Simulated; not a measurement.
AlO2H (started from an entry of an open crystallographic database) with hydrogen sites as listed was relaxed with 3 functionals in a PAW code, cell and atoms free, the symmetry of the start kept (meshes: PBE-D3(BJ) 8×8×6, r2SCAN+rVV10 8×8×6, PBE-D4 8×8×6). No spin polarisation and no zero-point or thermal motion.

The r2SCAN+rVV10 result:
```cif
data_structure
_symmetry_space_group_name_H-M 'Cmc2_1'
_symmetry_Int_Tables_number 36
_cell_length_a 2.8595
_cell_length_b 11.9841
_cell_length_c 3.6957
_cell_angle_alpha 90.000
_cell_angle_beta 90.000
_cell_angle_gamma 90.000
_cell_volume 126.65
loop_
_atom_site_label
_atom_site_type_symbol
_atom_site_symmetry_multiplicity
_atom_site_Wyckoff_symbol
_atom_site_fract_x
_atom_site_fract_y
_atom_site_fract_z
_atom_site_occupancy
Al1 Al 4 a 0.00000 0.68112 0.22779 1
H1 H 4 a 0.50000 0.52094 0.41633 1
O1 O 4 a 0.50000 0.79108 0.22826 1
O2 O 4 a 0.50000 0.57861 0.22372 1
```

It is orthorhombic, Cmc2_1 (No. 36); conventional cell a = 2.860 Å, b = 11.984 Å, c = 3.696 Å, 7.92 Å³ an atom. Al has 6 O at 1.88–1.94 Å; H has 1 O at 0.99 Å; O has 4 Al at 1.88–1.94 Å; O has 1 H at 0.99 Å and 2 Al at 1.89 Å.

Problem. How does the cell change with PBE-D3(BJ)?

Solution. a = 2.876 Å, b = 11.959 Å, c = 3.722 Å; the volume differs by +1.1 % from r2SCAN+rVV10's. Al has 6 O at 1.89–1.96 Å; H has 1 O at 1.01 Å; O has 4 Al at 1.89–1.96 Å (further sites aren't listed).

Problem. What lattice does PBE-D4 give?

Solution. a = 2.876 Å, b = 11.962 Å, c = 3.720 Å; the volume differs by +1.1 % from r2SCAN+rVV10's. Al has 6 O at 1.89–1.96 Å; H has 1 O at 1.01 Å; O has 4 Al at 1.89–1.96 Å (further sites aren't listed).

Wall time of the runs with 8 atoms in the input: PBE band structure, 11 s; PBE-D4 relaxation, 14 s; PBE-D3(BJ) relaxation, 35 s; r2SCAN+rVV10 relaxation, 55 s. They ran on 4 threads of Arm Neoverse V1. Launch command: `dft run input.yaml --threads 4 --pin off --max-ram 7372MiB --backend cpu --events-out ev --progress --plain --runs-dir out`. The times give a sense of scale, and aren't a controlled comparison. The hosts were shared, and the program was a development build.
